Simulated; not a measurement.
Varying the input for CaAlSiH

The reference input for the program (plane-wave DFT with PAW):

```yaml
crystal:
  lattice:
    - [4.1432802295, 0.0, 0.0]
    - [-2.0716401148, 3.5881859337, 0.0]
    - [0.0, 0.0, 4.698226]
  atoms:
    - { symbol: Ca, position: [0.0, 0.0, 0.999921] }
    - { symbol: Al, position: [0.66666667, 0.33333333, 0.457112] }
    - { symbol: Si, position: [0.33333333, 0.66666667, 0.565892] }
    - { symbol: H, position: [0.66666667, 0.33333333, 0.083775] }
basis:
  ecutwfc: 420
kpoints:
  mp_grid: { grid: [6, 6, 4] }
hamiltonian:
  xc: pbe
scf:
  occupations: { method: gaussian, width: 0.1 }
output:
  forces: true
  stress: true
  eigenvalues: true
```

Command:

```bash
dft run input.yaml --threads 1 --pin off --max-ram 1331MiB --backend cpu --events-out ev --progress --plain --runs-dir out
```

The run converges in 6 SCF iterations on 24 irreducible k-points: pressure -0.02 GPa, largest force 0.011 eV/Å, gap on the sampled k-points 0.37 eV.

The inputs are trials, many of them unsound on purpose. Their numbers show the effect of the settings and aren't properties of the material. Each trial's input is given as a difference from the reference's; energies are extrapolated to zero smearing where there is one, and pressure is positive in compression.

Trial 1:

```diff
 basis:
-  ecutwfc: 420
+  ecutwfc: "8 Ha"
+  ecutrho_ratio: 4
 scf:
+  n_extra_bands: 0
+  max_iter: 40
```

The program refuses the input:

```text
Error: inconsistent input (scf.n_extra_bands, scf.occupations.method): n_bands = 9 leaves no empty band above the 9 bands per channel that the deck's 18 electrons occupy, and the occupations search for the Fermi level (a smearing at a finite width, or tetrahedra): a level found among occupied bands alone can fill a metal as an insulator …
```

Next try, with these keys changed back:

```diff
 scf:
-  n_extra_bands: 0
```

The run converges in 7 SCF iterations on 24 irreducible k-points: energy 276 meV per atom above the reference, pressure 0.96 GPa (unreliable at so low a cutoff), largest force 0.152 eV/Å (unreliable too), gap on the sampled k-points 0.38 eV. It warns that the cutoff lies under the recommended one, 420 eV for these potentials.

Trial 2:

```diff
 crystal:
   lattice:
-    - [4.1432802295, 0.0, 0.0]
-    - [-2.0716401148, 3.5881859337, 0.0]
-    - [0.0, 0.0, 4.698226]
+    - [4.7216980724, 0.0, 0.0]
+    - [-2.3608490362, 4.0891104797, 0.0]
+    - [0.0, 0.0, 5.3541164052]
   atoms:
-    - { symbol: Ca, position: [0.0, 0.0, 0.999921] }
+    - { symbol: Ca, position: [0.0, 0.0, 0.999921], spin: 4.0 }
 basis:
-  ecutwfc: 420
+  ecutwfc: 27.0
 kpoints:
-  mp_grid: { grid: [6, 6, 4] }
+  mp_grid: { grid: [3, 3, 2], shift: [0.25, 0.25, 0.25] }
 hamiltonian:
+  pseudopotentials: { kind: nc, source: vasp }
 scf:
-  occupations: { method: gaussian, width: 0.1 }
+  occupations: { method: cold, width: 0.02 }
+  lower_state_search: "off"
+  mixing: { beta: 0.043, ndim: 4, globalisation: backtrack }
+  initial_density: { chi_scale: 0, normalization: atom }
+  max_iter: 63
 output:
+  populations: true
+magnetization:
+  spin_polarized: true
+  magnetic_field: 100
```

The program refuses the input:

```text
Error: YAML parse error: error: line 17 column 41: unknown variant `vasp`, expected one of jth, dft, spms
```

Next try, with these keys changed back:

```diff
 hamiltonian:
-  pseudopotentials: { kind: nc, source: vasp }
```

The run converges in 34 SCF iterations on 18 irreducible k-points: pressure -270 GPa (unreliable at so low a cutoff), largest force 1.241 eV/Å (unreliable too), gap on the sampled k-points 0.61 eV, cell moment 0.00 μB (in the typed magnetic field). It warns that the cutoff lies under the recommended one, 420 eV for these potentials; that the forces don't sum to zero; that the starting moments were lost; that the state wasn't tested for a lower one; that the mesh lowers the symmetry.

Trial 3:

```diff
 crystal:
   atoms:
-    - { symbol: Ca, position: [0.0, 0.0, 0.999921] }
+    - { symbol: Ca, position: [0.0, 0.0, 0.999921], spin: 3.0 }
 scf:
-  occupations: { method: gaussian, width: 0.1 }
+  occupations: { method: cold, width: 0.017 }
+  lower_state_search: "off"
 output:
+  populations: true
+magnetization:
+  spin_polarized: true
+  magnetic_field: 100
```

The run converges in 16 SCF iterations on 24 irreducible k-points: pressure -0.02 GPa, largest force 0.011 eV/Å, gap on the sampled k-points 0.36 eV, cell moment 0.00 μB (in the typed magnetic field). It warns that the starting moments were lost; that the state wasn't tested for a lower one.

Trial 4:

```diff
 basis:
-  ecutwfc: 420
+  ecutwfc: "16 Ry"
 kpoints:
+  band_path: { path: [[0, 0, 0], [0.5, 0, 0], [0.5, 0.5, 0.5]], npoints: 8 }
 scf:
+  max_iter: 300
```

The run converges in 7 SCF iterations on 24 irreducible k-points: energy 276 meV per atom above the reference, pressure 0.96 GPa (unreliable at so low a cutoff), largest force 0.152 eV/Å (unreliable too), gap on the sampled k-points 0.38 eV. It warns that the cutoff lies under the recommended one, 420 eV for these potentials.

Trial 5 (origin moved):

```diff
 crystal:
   atoms:
-    - { symbol: Ca, position: [0.0, 0.0, 0.999921] }
-    - { symbol: Al, position: [0.66666667, 0.33333333, 0.457112] }
-    - { symbol: Si, position: [0.33333333, 0.66666667, 0.565892] }
-    - { symbol: H, position: [0.66666667, 0.33333333, 0.083775] }
+    - { symbol: Ca, position: [0.125, 0.622, 1.842921] }
+    - { symbol: Al, position: [0.7916666667, 0.9553333333, 1.300112] }
+    - { symbol: Si, position: [0.4583333333, 1.2886666667, 1.408892] }
+    - { symbol: H, position: [0.7916666667, 0.9553333333, 0.926775] }
 basis:
-  ecutwfc: 420
+  ecutwfc: 500
 kpoints:
-  mp_grid: { grid: [6, 6, 4] }
+  mp_grid: { grid: [3, 3, 1] }
 hamiltonian:
-  xc: pbe
+  xc: r2scan
 scf:
-  occupations: { method: gaussian, width: 0.1 }
+  occupations: { method: cold, width: 0.094 }
 output:
+  dos: { projected: true }
```

The run converges in 7 SCF iterations on 3 irreducible k-points: pressure 1.14 GPa, largest force 0.332 eV/Å, gap on the sampled k-points 1.85 eV.

Trial 6 (volume scaled):

```diff
 crystal:
   lattice:
-    - [4.1432802295, 0.0, 0.0]
-    - [-2.0716401148, 3.5881859337, 0.0]
-    - [0.0, 0.0, 4.698226]
+    - [4.0943667854, 0.0, 0.0]
+    - [-2.0471833927, 3.5458256486, 0.0]
+    - [0.0, 0.0, 4.6427611504]
 basis:
-  ecutwfc: 420
+  ecutwfc: 220
 hamiltonian:
+  dispersion: none
 scf:
-  occupations: { method: gaussian, width: 0.1 }
+  occupations: { method: fermi_dirac, width: "1000 K" }
```

The run converges in 6 SCF iterations on 24 irreducible k-points: pressure 3.30 GPa (unreliable at so low a cutoff), largest force 0.262 eV/Å (unreliable too). It warns that the cutoff lies under the recommended one, 420 eV for these potentials.

Trial 7:

```diff
 basis:
-  ecutwfc: 420
+  ecutwfc: 500
 hamiltonian:
-  xc: pbe
+  xc: r2scan
+  dispersion: none
```

The run converges in 6 SCF iterations on 24 irreducible k-points: pressure -0.54 GPa, largest force 0.137 eV/Å, gap on the sampled k-points 0.60 eV.

Trial 8:

```diff
 basis:
+  ecutrho_ratio: 5
```

The run converges in 6 SCF iterations on 24 irreducible k-points: the reference's energy to 0.01 meV per atom, pressure -0.02 GPa, largest force 0.011 eV/Å, gap on the sampled k-points 0.37 eV.

Wall time of the runs with 4 atoms in the input, where recorded: PBE single point (7 runs), 2.4 to 18 s each; r2SCAN single point (2 runs), 9 to 12 s each. They ran on one thread (processor not recorded). The times give a sense of scale, and aren't a controlled comparison. The program was a development build.
